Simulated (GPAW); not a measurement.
The system is BAs.

```xyz
2
Lattice="0.0000 2.3885 2.3885 2.3885 0.0000 2.3885 2.3885 2.3885 0.0000" Properties=species:S:1:pos:R:3 pbc="T T T"
As    3.5827    3.5827    3.5827
B     0.0000    0.0000    0.0000
```

| Quantity | Value |
| --- | --- |
| Program | GPAW 26.7.0 |
| Task | relaxation of cell and atoms |
| Functional | PBEsol |
| Dispersion | D4 |
| Potentials or basis | PAW data sets generated in the run's folder for this functional |
| Cutoff | 800 eV |
| Basis | pw |
| k mesh | 10 × 10 × 10 |
| Occupations | fermi-dirac, width 0.05 eV |
| Spin | no spin polarisation |

At the start: pressure -2.8 GPa; volume 13.63 Å³/atom.

**Question.** How do energy, volume and symmetry change on relaxing?

**Answer.** Over 3 steps the energy falls by 2.1 meV/atom and the volume is 13.36 Å³/atom (-2.0 %); space group F-43m (No. 216, to 0.05 Å).

The path:
```tsv
step	energy change (eV)	largest force (eV/Å)	pressure (GPa)	volume (Å³)
1	0.0000	0.0000	-2.77	27.25
2	-0.0020	0.0000	-2.08	27.12
3	-0.0043	0.0000	0.05	26.71
```

Final structure:
```cif
data_structure
_symmetry_space_group_name_H-M 'P 1'
_symmetry_Int_Tables_number 1
_cell_length_a 3.3554
_cell_length_b 3.3554
_cell_length_c 3.3554
_cell_angle_alpha 60.000
_cell_angle_beta 60.000
_cell_angle_gamma 60.000
_cell_volume 26.71
loop_
_atom_site_label
_atom_site_type_symbol
_atom_site_fract_x
_atom_site_fract_y
_atom_site_fract_z
_atom_site_occupancy
As1 As 0.75000 0.75000 0.75000 1
B1 B 0.00000 0.00000 0.00000 1
```

Caveat: the real-space grid changes only in steps as the cell moves.

Run time: the PBEsol+D4 cell relaxation behind this (2 atoms in its input) took 69 s of wall time on one thread of Arm Neoverse V2. The host was shared with other jobs, which can slow a run.
